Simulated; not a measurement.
**ZrZnN2: an axial (c/a) deformation path**

The task here is to estimate one member of a computed series from the others.

Program: an electronic-structure code. Level of theory: DFT LDA, scalar-relativistic, plane waves, PAW. These are calculated values, not measurements.

**The system as given**

Symmetry: P3m1, No. 156, trigonal system. Conventional cell: a = 3.281 Å, b = 3.281 Å, c = 5.282 Å, α = 90.00°, β = 90.00°, γ = 120.00°. Zr (site symmetry 3m) is surrounded by 6 N at 2.13 to 2.33 Å. Zn (site symmetry 3m) has 4 N at 1.94 to 2.14 Å as nearest neighbours. Around N (site symmetry 3m) lie 3 Zn at 2.14 Å and 3 Zr at 2.33 Å. Around N (site symmetry 3m) lie 1 Zn at 1.94 Å and 3 Zr at 2.13 Å.

Structure file:

```
Zr Zn N
1.0
     3.28126    0.00000    0.00000
    -1.64063    2.84165    0.00000
     0.00000    0.00000    5.28227
Zr Zn N
1 1 2
Direct
  0.00000 0.00000 0.00213
  0.66667 0.33333 0.45003
  0.33333 0.66667 0.26049
  0.66667 0.33333 0.81732
```

It goes back to an entry of the Materials Project, which need not be the stable form.

The cell is taken as given, not relaxed at this level.

The first run:

Input file input.yaml:

```yaml
crystal:
  lattice:
    - [3.2812552765, 0.0, 0.0]
    - [-1.6406276382, 2.8416504257, 0.0]
    - [0.0, 0.0, 5.28227338]
  atoms:
    - { symbol: Zr, position: [1.0, 0.0, 0.00213068] }
    - { symbol: Zn, position: [0.6666666667, 0.3333333333, 0.45002818] }
    - { symbol: "N", position: [0.3333333333, 0.6666666667, 0.26048738] }
    - { symbol: "N", position: [0.6666666667, 0.3333333333, 0.81732377] }
basis:
  ecutwfc: 420
kpoints:
  mp_grid: { grid: [12, 12, 6] }
hamiltonian:
  xc: lda
scf:
  occupations: { method: gaussian, width: 0.05 }
output:
  forces: true
  stress: true
  eigenvalues: true
```

Steps of the session up to this table: Zero of the scan; At ρ = 0.850; ρ = 1.200; Point ρ = 0.920; ρ = 1.100; At ρ = 0.960; At ρ = 1.050; At ρ = 0.800; ρ = 1.300.

One of the session's tables, all rows but one given; the rest of the session is left out.

```
    ρ  ΔE (meV/atom)  pressure (GPa)  gap on the mesh (eV)
0.800          375.1            -5.6                  1.49
0.850          195.4            -7.8                  1.94
0.920              ?               ?                     ?
0.960           10.5            -9.0                  2.12
1.000            0.0            -8.6                  2.03
1.050           20.4            -7.6                  1.80
1.100           72.5            -6.5                  1.54
1.200          251.9            -3.7                  0.74
1.300          506.1            -0.9                  0.00
```

Q: Estimate the row for ρ = 0.920 from the others.

Worked estimate for «ΔE (meV/atom)». A straight line through the neighbours (0.850, 195.4) and (0.960, 10.5) gives 195.4 + (10.5 − 195.4) × (0.920 − 0.850) / (0.960 − 0.850) = 77.7; a parabola fitted to 4 rows on both sides gives 45.9.

As computed: ΔE (meV/atom): 48.7; pressure (GPa): -9.0; gap on the mesh (eV): 2.10. In «ΔE (meV/atom)» the line misses by +29.0 and the parabola by -2.8.

Where the gap reads zero, the mesh chosen for the insulator is on the coarse side.

Time and hardware: 9 of the runs behind this (LDA single point; inputs of 4 atoms) took 3.1 to 3.8 s of wall time each (median 3.2 s), on one thread (processor not recorded). The program was a development build.
